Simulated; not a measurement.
Does relaxation matter for the field gradients of AlP with Be replacing Al?

Start: a supercell of AlP (zinc blende type, F-43m) built from a COD entry (the entry's cell lengths or inner coordinates differ somewhat from later room-temperature determinations), with all atoms left at the host's positions.

Space group F-43m (No. 216); a = 16.3530 Å.

```csv
site,Wyckoff,site symmetry,x,y,z
Be,4a,-43m,0.0000,0.0000,0.0000
Al2,48h,..m,0.1667,0.0000,0.1667
Al5,16e,.3m,0.3333,0.8333,0.1667
Al9,16e,.3m,0.6667,0.6667,0.3333
Al15,24f,2.mm,0.5000,0.6667,0.5000
P28,16e,.3m,0.0833,0.9167,0.0833
P29,24g,2.mm,0.2500,0.9167,0.2500
P33,48h,..m,0.5833,0.7500,0.4167
P41,16e,.3m,0.4167,0.5833,0.4167
P54,4c,-43m,0.7500,0.2500,0.7500
```

One atom of each set is listed; the run and its k-mesh use a cell of 54 atoms with edges of 11.56, 11.56, 11.56 Å.

All values are calculated (DFT, PBE, plane waves and PAW, scalar-relativistic, collinear spin, 420 eV cutoff, Γ-centred 2×2×2 k-points, Fermi–Dirac smearing 0.01 eV), not measured. Start moments as typed (μB): 1 on each Be, none on the rest.

The largest force at the start is 1.0 eV/Å. Relaxing the ions at fixed cell moves them by 0.150 Å at most (atom 30, P) and 0.048 Å rms.

```tsv
site	moved (Å)	first shell before	first shell after	V_zz before (10²¹ V/m²)	η before
Be	0.000	4 P at 2.36 Å	4 P at 2.21 Å	0.00	–
Al2	0.051	4 P at 2.36 Å	4 P at 2.36–2.38 Å	-0.31	0.00
Al5	0.007	4 P at 2.36 Å	4 P at 2.36–2.37 Å	0.015	0.00
Al9	0.003	4 P at 2.36 Å	4 P at 2.36 Å	0.036	0.00
Al15	0.005	4 P at 2.36 Å	4 P at 2.36 Å	-0.023	0.81
P28	0.150	1 Be at 2.36 Å, 3 Al at 2.36 Å	1 Be at 2.21 Å, 3 Al at 2.36 Å	-0.15	0.00
P29	0.010	4 Al at 2.36 Å	4 Al at 2.36–2.38 Å	-0.072	0.34
P33	0.008	4 Al at 2.36 Å	4 Al at 2.36–2.37 Å	0.10	0.79
P41	0.002	4 Al at 2.36 Å	4 Al at 2.36–2.37 Å	0.031	0.00
```

(1) What are V_zz and η after the relaxation?

## Answers

(1) 

```csv
site,V_zz after,η after,change of V_zz
Be,0.00,–,0.00
Al2,-0.59,0.43,-0.28
Al5,0.080,0.00,+0.07
Al9,0.037,0.00,0.00
Al15,0.067,0.55,–
P28,-1.19,0.00,-1.04
P29,0.46,0.16,+0.53
P33,0.21,0.27,+0.11
P41,-0.027,0.00,-0.06
```

The largest change of V_zz along a kept axis is on P28, from -0.15 to -1.19. Where |V_zz| stays above 0.1 and the axes keep their order, η moves most on Al2, from 0.00 to 0.43. On P33 V_xx and V_yy change places (or their axes turn by over 50°), so the two values of η hide a larger change. V_zz changes sign on P29 (same axis), P41 (same axis). On Al15 the largest principal value lies along another axis in the second run, so the two V_zz can't be compared directly. Other sites without a gradient aren't listed.

The defect repeats with the cell of 54 atoms, so it feels its images: sites between two images don't show the values beside a lone defect, and zeros or small values of η there can come from the images' arrangement. The defect cell has no gap above 0.1 eV on its mesh, so the values can hang on the smearing and the k-mesh. The start moments die out, and the run ends without spin.
Before: The neighbours have not yet relaxed around the defect (largest force 1.0 eV/Å), so a real crystal will differ.
After: The relaxation keeps the site symmetry -43m of the start, so the impurity can't leave its site; a distortion that would localise the partly filled state isn't explored.

Run times: of two timed runs behind this (inputs of 54 atoms), the shorter took 55 s of wall time and the longer 1.9 min, on 4 threads of Arm Neoverse V1. Launch command: `dft run input.yaml --threads 4 --pin off --max-ram 8192MiB --backend cpu --events-out ev --progress --plain --runs-dir out`. The machines were shared with other jobs. The program was a development build.
